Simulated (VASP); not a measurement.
The system is HgS.

```
Hg S
1.0
     0.00000    2.92585    2.92585
     2.92585    0.00000    2.92585
     2.92585    2.92585    0.00000
Hg S
1 1
Cartesian
  0.0000 0.0000 0.0000
  4.3888 4.3888 4.3888
```

Measurements of this composition are mostly on another form, of space group No. 152.

| Quantity | Value |
| --- | --- |
| Program | VASP 6.6.1 |
| Task | relaxation of cell and atoms |
| Functional | BEEF-vdW |
| Potentials or basis | VASP PAW PBE potentials, release 64 (Hg, S) |
| Cutoff | 600 eV |
| k mesh | 8 × 8 × 8 |
| Occupations | fermi-dirac, width 0.05 eV |
| Spin | no spin polarisation |

At the start: pressure 6.2 GPa; volume 25.05 Å³/atom.

Question: Where does the relaxation end?

Answer: Over 3 steps the energy falls by 49.1 meV/atom and the volume is 27.84 Å³/atom (+11.1 %); space group F-43m (No. 216, to 0.05 Å).

The path:
```csv
step,energy change (eV),largest force (eV/Å),pressure (GPa),volume (Å³)
1,0.0000,0.0000,6.24,50.09
2,-0.0905,0.0000,-1.31,57.51
3,-0.0981,0.0000,0.03,55.67
```

Final structure:
```
CELL_PARAMETERS angstrom
0.00000 3.03064 3.03064
3.03064 0.00000 3.03064
3.03064 3.03064 0.00000
ATOMIC_POSITIONS crystal
Hg 0.00000 0.00000 0.00000
S 0.75000 0.75000 0.75000
```

Caveat: the PAW data sets were made with another functional, which shifts forces and pressure a little; the volume moved by +11 % from the deposited cell, more than functionals usually miss.

Cost: the BEEF-vdW cell relaxation behind this (2 atoms in its input) took 3.1 min of wall time on one MPI rank of Intel Xeon 6975P-C (Granite Rapids). Launch command: `mpirun -np 1 vasp_std > vasp.out`. The host was shared with other jobs, which can slow a run.
